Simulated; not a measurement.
Runs of the program on NbAl3. Symmetry: I4/mmm, No. 139, tetragonal system. The conventional cell has a = 3.834 Å, b = 3.834 Å, c = 8.585 Å, α = 90.00°, β = 90.00°, γ = 90.00°. Nb (site symmetry 4/mmm) is surrounded by 12 Al at 2.71 to 2.88 Å. Al (site symmetry -4m2) has 8 Al at 2.71 to 2.88 Å and 4 Nb at 2.88 Å as nearest neighbours. Al (site symmetry 4/mmm) has 4 Nb at 2.71 Å and 8 Al at 2.88 Å as nearest neighbours. The cell comes from a database or a generator and needn't be the stable form of this composition.

| level | cutoff (eV) | gap on the mesh (eV) | pressure (GPa) | relaxed volume (Å³/atom) |
| --- | --- | --- | --- | --- |
| PBEsol | 420 | none | 0.0 | 15.66 |
| revPBE | 420 | none | 0.0 | 16.23 |
| r2SCAN | 500 | none | 0.0 | (b) |
| RPBE | 420 | none | 0.0 | 16.30 |
| BLYP | 420 | none | 0.0 | (a) |
| LDA | 420 | none | 0.0 | 15.31 |

Alike in all rows: task relaxation of cell and atoms; potentials or basis built-in PAW; no spin polarisation; cell relaxed; k mesh 10 × 10 × 10; smearing fermi-dirac 0.05 eV.

Fill in the values left out.

(a) 16.53; (b) 15.76.

Caveats: the plane-wave basis is chosen anew once the cell has moved, so the energies of steps on either side of that aren't comparable; the PAW data sets come from PBE, with cores solved anew for the run's functional, which leaves a small shift of forces and pressure.

A k mesh can miss the band edges, and the runs leave out spin-orbit coupling on Nb.

A gap of «none» marks a metal or a gap under the smearing width.

Runs at the PBE level aren't shown here.

Wall times with 4 atoms in the input: RPBE cell relaxation, 9.3 s; LDA cell relaxation, 9.4 s; PBEsol cell relaxation, 9.4 s; revPBE cell relaxation, 9.7 s; BLYP cell relaxation, 14 s; r2SCAN cell relaxation, 17 s. They ran on 2 threads of Intel Xeon Platinum 8488C (Sapphire Rapids). The times give a sense of scale, and aren't a controlled comparison. The hosts were shared, and the program was a development build.
